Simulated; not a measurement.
## Levels of theory for InAgO2 (R-3m)

All numbers come from a PAW code. Non-magnetic throughout; all numbers are computed.

A 4-atom cell of InAgO2 started from a crystallographic database, relaxed with r2SCAN. The symmetry is R-3m (No. 166, trigonal); conventional cell a = 3.284 Å, c = 18.951 Å, 14.75 Å³ an atom. In is surrounded by 6 O at 2.18 Å; Ag is surrounded by 2 O at 2.08 Å; O is surrounded by 1 Ag at 2.08 Å and 3 In at 2.18 Å.

```cif
data_structure
_symmetry_space_group_name_H-M 'R-3m:H'
_symmetry_Int_Tables_number 166
_cell_length_a 3.2843
_cell_length_b 3.2843
_cell_length_c 18.9508
_cell_angle_alpha 90.000
_cell_angle_beta 90.000
_cell_angle_gamma 120.000
_cell_volume 177.02
loop_
_atom_site_label
_atom_site_type_symbol
_atom_site_symmetry_multiplicity
_atom_site_Wyckoff_symbol
_atom_site_fract_x
_atom_site_fract_y
_atom_site_fract_z
_atom_site_occupancy
In1 In 3 b 0.66667 0.33333 0.83333 1
Ag1 Ag 3 a 0.00000 0.00000 0.00000 1
O1 O 6 c 0.33333 0.66667 0.77664 1
```

Relaxed lattice by functional, symmetry kept:

| functional | k mesh | a (Å) | c (Å) | volume (Å³/atom) |
| --- | --- | --- | --- | --- |
| PBE | 8×8×8 | 3.337 | 19.084 | 15.34 |
| r2SCAN | 8×8×8 | 3.284 | 18.951 | 14.75 |
| PBEsol | 8×8×8 | 3.283 | 18.814 | 14.63 |
| LDA | 8×8×8 | 3.244 | 18.604 | 14.13 |

On this one geometry the levels give:
```tsv
level	k mesh	gap (eV)	kind	edges	least direct gap (eV)
LDA	10×10×10	0.26	indirect	S₂–F (0.57) → Γ	0.96
PBE	10×10×10	0.33	indirect	S₂–F (0.60) → Γ	1.06
PBE+SOC	10×10×10	0.33	indirect	S₂–F (0.57) → Γ	1.03
r2SCAN	10×10×10	0.73	indirect	S₂–F (0.57) → Γ	1.51
HSE06	6×6×6	1.62	indirect	S₂–F (0.57) → Γ	2.52
DDH-PBE0	6×6×6	1.72	indirect	S₂–F (0.57) → Γ	2.58
```
PBE, PBE+SOC: smearing of 0.02 eV; the others have fixed occupations.
Wave cutoffs: 420 eV, 500 eV (r2SCAN).
Points off the special ones are mesh points or PBE's searched band edges, reused at the other levels.

HSE06 gives an indirect gap of 1.62 eV, from S₂–F (0.57 of the way from S₂) to Γ; the least direct gap is 2.52 eV at Γ. Spin-orbit coupling changes the PBE gap by -0.01 eV, to 0.33 eV.

r2SCAN covers 30 % of the step from PBE to HSE06, while HSE06 needs about 13 times r2SCAN's cost (on a coarser mesh). For gaps to 0.1 eV, spin-orbit coupling (up to 0.03 eV here) can be left out. Among these functionals the gap stays indirect.

PBE (ground state on 8×8×8): The electronic dielectric tensor ε∞ is 5.77 along x and y, 5.37 along z. Born charges, averaged over directions: In +3.23, Ag +0.99, O -2.11 e.

Only the levels marked +SOC include spin-orbit coupling.

Run times: 11 timed runs behind this (inputs of 4 atoms) took 20 s to 12 min of wall time each (median 85 s), on 2 threads (processor not recorded). Of these: PBE band structure, 20 s; LDA single point, 25 s; r2SCAN single point, 39 s; PBE relaxation, 45 s; PBEsol relaxation, 2.2 min; HSE06 single point, 12 min. Launch command: `dft run input.yaml --threads 2 --pin off --max-ram 2211MiB --backend cpu --events-out ev --progress --plain --runs-dir out`. This isn't a like-for-like benchmark. The program was a development build.
